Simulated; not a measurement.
LaP: frozen-core PAW against all-electron methods

```
CELL_PARAMETERS angstrom
0.00000 3.05873 2.92212
3.05873 0.00000 2.92212
3.05873 3.05873 0.00000
ATOMIC_POSITIONS crystal
La 0.00000 0.00000 0.00000
P 0.50000 0.50000 0.50000
```

Atom numbers follow the list: La1, P2.

Conventional cell: a = 4.326 Å, b = 4.326 Å, c = 5.844 Å, α = 90.00°, β = 90.00°, γ = 90.00°. Around La (atom 1) lie 6 P at 2.92 to 3.06 Å. Around P (atom 2) lie 6 La at 2.92 to 3.06 Å.

The cell is COD entry 1538844, as deposited and not checked against the literature; nothing was relaxed. The listed cell was then made from it by scaling, straining or moving an atom.

Spin–orbit coupling is left out, though it moves levels of the heavy atoms by tenths of an eV or more.

All numbers are computed: DFT, PBE, PAW with the program's default frozen-core files, scalar-relativistic; DFT, PBE, all-electron PAW with datasets made for the crystal, scalar-relativistic; DFT, PBE, all-electron LAPW, scalar-relativistic.

For PAW: a Γ-centred 10×10×10 k mesh, Fermi–Dirac smearing of 0.05 eV, cutoff 420 eV, no spin polarisation. The crystal-made all-electron datasets (AE datasets) take a cutoff of 260 eV at this cell. LAPW targets a basis error of 0.5 meV/atom. The runs share mesh, smearing and spin set-up. Plane-wave (PAW) pressures include the program's estimate of the Pulay term.

Stress and pressure are positive in compression.

The change that made this cell: z strained by -3 % at fixed volume.

No spin–orbit coupling: at heavy atoms the gradients can be off by tens of per cent for that reason.

In a metal, gradients converge slowly with the k mesh: the values move by tens of per cent from one mesh to another, at times in sign, so only the comparison on one mesh counts.

| quantity | PAW | AE datasets | LAPW |
| --- | --- | --- | --- |
| pressure (GPa) | 1.38 | 1.40 | 1.39 |
| stress xx (GPa) | -0.95 | -0.93 | -0.93 |
| stress zz (GPa) | 6.03 | 6.05 | 6.05 |
| field gradient Vzz at La1 (10²¹ V/m²) | ? | ? | – |
| field gradient Vzz at P2 (10²¹ V/m²) | -1.46 | -1.46 | – |

Task: What belongs in the row "field gradient Vzz at La1 (10²¹ V/m²)", column "PAW"?

Result: -6.88.

Task: Fill in "AE datasets" for the row "field gradient Vzz at La1 (10²¹ V/m²)".

Result: -6.98.

Timing: 3 timed runs behind this (inputs of 2 atoms) took 6.1 to 19 s of wall time each, on one thread (processor not recorded). The program was a development build.
